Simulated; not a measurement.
From barrier to diffusion: F in AlP

These are results of an electronic-structure code, DFT PBEsol, scalar-relativistic, plane waves, PAW, not measurements. Settings: 420 eV cutoff, 2×2×2 k-mesh, shifted by half a step, Gaussian smearing of 0.02 eV, no spin polarisation.

Host crystal, relaxed:

```xyz
2
Lattice="0.0000 2.7356 2.7356 2.7356 0.0000 2.7356 2.7356 2.7356 0.0000" Properties=species:S:1:pos:R:3 pbc="T T T"
Al    0.0000    0.0000    0.0000
P     4.1033    4.1033    4.1033
```

In a supercell of 32 host sites with charge -1, interstitial F hops to an equivalent place, moving 3.70 Å. Climbing-image nudged elastic band at fixed cell; the order of the saddle wasn't checked, and the small cell leaves errors of about a tenth of an eV.

```tsv
image	path (Å)	E − E(0) (eV)
0	0.00	0.000
1	0.74	0.344
2	1.47	1.133
3	2.20	1.428
4	2.94	1.133
5	3.67	0.344
6	4.41	0.000
```

Question: What are the barriers forward and back, and what attempt frequency does the shape suggest?

Answer: Forward 1.43 eV, back 1.43 eV, the ends being level. For a sinusoidal profile E_b sin²(πx/l), with the F atom alone moving, ν = (1/l)√(E_b/2m) = 5.1×10¹² s⁻¹, within an order of magnitude of the customary 10¹³ s⁻¹; a true prefactor needs the vibrations at the minimum and at the saddle.

Question: With ν = 10¹³ s⁻¹, give the forward jump rate along this one path, the wait 1/k for that jump, the diffusivity D ≈ l²k and the distance √(Dt) covered in an hour at 300, 600 and 1000 K, taking the host as solid throughout.

Answer: k = ν exp(−E_b/k_BT):
```csv
T (K),k (1/s),wait (s),D (cm²/s),√(Dt) in 1 h (nm)
300,1.0×10⁻¹¹,9.6×10¹⁰,1.4×10⁻²⁶,7.2×10⁻⁵
600,10,0.098,1.4×10⁻¹⁴,71
1000,6.4×10⁵,1.6×10⁻⁶,8.7×10⁻¹⁰,1.8×10⁴
```

D = l²k holds for six equivalent jumps in three dimensions (z l²k/6) and is a scale otherwise. Long-range transport needs a connected net of such jumps, and traps slow it. D is that of an interstitial already there. An error of 0.1 eV in the barrier changes k by a factor of 48 at 300 K and 3.2 at 1000 K.

Cost: 1 run of about 8.3 core-minutes, on AMD EPYC 9R45 (Zen 5) (shared hosts).